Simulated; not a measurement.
# SiO2: the effect of functional

The system is SiO2.

```xyz
9
Lattice="4.9150 0.0000 0.0000 -2.4575 4.2565 0.0000 0.0000 0.0000 5.4313" Properties=species:S:1:pos:R:3 pbc="T T T"
Si    2.3047    0.0000    1.8104
Si   -1.1523    1.9959    3.6209
Si    1.3051    2.2606    0.0000
O     2.7648    2.4969    4.7892
O     3.2374    0.6137    2.9788
O     1.3702    1.1459    1.1683
O    -1.0873    3.1105    2.4525
O     0.7800    3.6428    0.6421
O     0.3073    1.7596    4.2630
```

The cell comes from a database or a generator and needn't be the stable form of this composition.

Alike in all runs:

- Program: an electronic-structure code
- Task: band structure
- Potentials or basis: all-electron LAPW, scalar-relativistic
- Basis error allowed: 0.002 eV/atom
- k mesh: 6 × 6 × 5
- Occupations: fermi-dirac, width 0.05 eV
- Spin: no spin polarisation

One run gave: gap on the mesh 6.61 eV; pressure 0.0 GPa; largest force 0.02 eV/Å. Which functional did it use?
A. PBEsol
B. LDA
C. r2SCAN

C.

```tsv
functional	cutoff	gap on the mesh (eV)	pressure (GPa)	largest force (eV/Å)
LDA	511 eV (chosen from the basis error)	5.71	-1.9	0.05
PBEsol	510 eV (chosen from the basis error)	5.84	2.5	0.18
r2SCAN	510 eV (chosen from the basis error)	6.61	0.0	0.02
```

Runs at the PBE level aren't shown here.

Wall time of the runs with 9 atoms in the input: LDA band structure, 38 s; PBEsol band structure, 40 s; r2SCAN band structure, 41 s. They ran on 8 threads of AMD EPYC 7R13 (Zen 3). The times give a sense of scale, and aren't a controlled comparison. The hosts were shared with other jobs. The program was a development build.
